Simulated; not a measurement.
Runs of the program on SiC (Moissanite 3C). The structure is cubic, space group F-43m (No. 216). Conventional cell: a = 4.358 Å, b = 4.358 Å, c = 4.358 Å, α = 90.00°, β = 90.00°, γ = 90.00°. Si (site symmetry -43m) has 4 C at 1.89 Å as nearest neighbours. Around C (site symmetry -43m) lie 4 Si at 1.89 Å.

```csv
task,level,potentials or basis,cell,k mesh,cutoff (eV),smearing,basis error allowed,mesh quality,gap on the mesh (eV),pressure (GPa)
band structure,PBE,"all-electron LAPW, scalar-relativistic",as given,10 × 10 × 10,349,fermi-dirac 0.05 eV,0.001 eV/atom,not flagged,1.36,3.3
single point,PBE,"all-electron LAPW, scalar-relativistic",as given,10 × 10 × 10,349,gaussian 0.019 eV,0.001 eV/atom,not flagged,1.36,3.3
relaxation of cell and atoms,PBEsol+D3(BJ),"all-electron LAPW, scalar-relativistic",relaxed,10 × 10 × 10,-,fermi-dirac 0.05 eV,0.001 eV/atom,not flagged,1.23,0.0
band structure,r2SCAN,"all-electron LAPW, scalar-relativistic",as given,10 × 10 × 10,349,fermi-dirac 0.05 eV,0.001 eV/atom,not flagged,1.72,-0.2
single point,PBE,"all-electron LAPW, scalar-relativistic",as given,5 × 5 × 5,289,fermi-dirac 0.04 eV,0.004 eV/atom,coarse,1.81,3.4
single point,PBE0,all-electron PAW datasets made for the crystal,as given,6 × 6 × 6,430,fermi-dirac 0.05 eV,-,not flagged,2.95,(a)
single point,PBE,"all-electron LAPW, scalar-relativistic",as given,10 × 10 × 10,349,gaussian 0.022 eV,0.001 eV/atom,not flagged,1.36,3.3
elastic constants,PBE,"all-electron LAPW, scalar-relativistic",as given,7 × 7 × 7,373,fermi-dirac 0.05 eV,0.001 eV/atom,not flagged,1.60,3.3
band structure,PBEsol,"all-electron LAPW, scalar-relativistic",as given,10 × 10 × 10,349,fermi-dirac 0.05 eV,0.001 eV/atom,not flagged,(b),-0.2
single point,HSE06,all-electron PAW datasets made for the crystal,as given,6 × 6 × 6,430,fermi-dirac 0.05 eV,-,not flagged,2.23,-1.4
single point,PBE,all-electron PAW datasets made for the crystal,as given,6 × 6 × 6,340,fermi-dirac 0.05 eV,-,not flagged,1.35,3.3
```

Alike in all rows: no spin polarisation.

Problem. Fill in the values left out.

Solution. (a) -1.6; (b) 1.24.

Caveats: some runs use coarse meshes; an odd mesh through Γ misses points on the zone boundary, where band edges often lie (some runs); the cell is more than 3 GPa from zero pressure, which shifts response properties (some runs).

The runs don't all hold the same shells in valence.

Timing: 11 timed runs behind this (inputs of 2 atoms) took 1.9 s to 2.9 min of wall time each (median 11 s), on one thread of Arm Neoverse N1 or Arm Neoverse V1. Of these: PBE single point (4 runs), 1.9 to 7.8 s each; PBEsol band structure, 10 s; PBEsol+D3(BJ) cell relaxation, 20 s; r2SCAN band structure, 20 s; PBE0 single point, 2.8 min; HSE06 single point, 2.9 min. Launch command: `dft run input.yaml --threads 1 --pin off --max-ram 3072MiB --backend cpu --events-out ev --progress --plain --runs-dir out`. The times give a sense of scale, and aren't a controlled comparison. The hosts were shared, so the times are rough. The program was a development build.
